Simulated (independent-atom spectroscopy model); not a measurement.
Simulated for a thin foil from relativistic binary-encounter-Bethe cross sections with tabulated yields, Coster-Kronig feeding and branching; no absorption or detector response. Only a fixed set of main lines is modelled (Kα, Kβ; from Sc Lℓ, Lη, Lα, Lβ1-4,6,15, Lγ1-3; from Gd Mα and Mβ, which are rough), and Siegbahn partners within 80 eV are merged at their weighted mean. Lines under 0.5 % are left out. Conditions: 60 keV beam, spectrum up to 40 keV.

Q: Every element of the compound shows at least one peak. Which elements are present, and in what ratio?

```
energy (keV)  relative intensity
       2.503                 3.7
       2.634                 3.6
       2.660                 1.1
       2.806                 1.1
       2.838               100.0
       2.984                97.2
       2.990                37.0
       3.062                 8.5
       3.087                0.69
       3.151                36.8
       3.172                 8.1
       3.223                 9.0
       3.256                0.69
       3.329                 3.1
       3.348                 8.9
       3.520                 3.4
       3.553                 1.5
       3.747                 1.6
      21.020                 6.2
      21.177                11.7
      21.990                 5.6
      22.163                10.5
      23.809                 3.2
      24.299                0.53
      24.932                 2.9
```

In this model the signal per atom, relative to the largest, is 1.00 for the peak at 2.838, 0.972 for the peak at 2.984.

A: AgPd. Assignments: 2.503 Pd Lℓ, 2.634 Ag Lℓ, 2.660 Pd Lη, 2.806 Ag Lη, 2.838 Pd Lα1,2, 2.984 Ag Lα1,2, 2.990 Pd Lβ1, 3.062 Pd Lβ3,4, 3.087 Pd Lβ6, 3.151 Ag Lβ1, 3.172 Pd Lβ2,15, 3.223 Ag Lβ3,4, 3.256 Ag Lβ6, 3.329 Pd Lγ1, 3.348 Ag Lβ2,15, 3.520 Ag Lγ1, 3.553 Pd Lγ2,3, 3.747 Ag Lγ2,3, 21.020 Pd Kα2, 21.177 Pd Kα1, 21.990 Ag Kα2, 22.163 Ag Kα1, 23.809 Pd Kβ1,3, 24.299 Pd Kβ2, 24.932 Ag Kβ1,3. Intensity over signal per atom gives Pd 100.0/1.00 ≈ 100, Ag 97.2/0.972 ≈ 100, in the ratio 1 : 1.
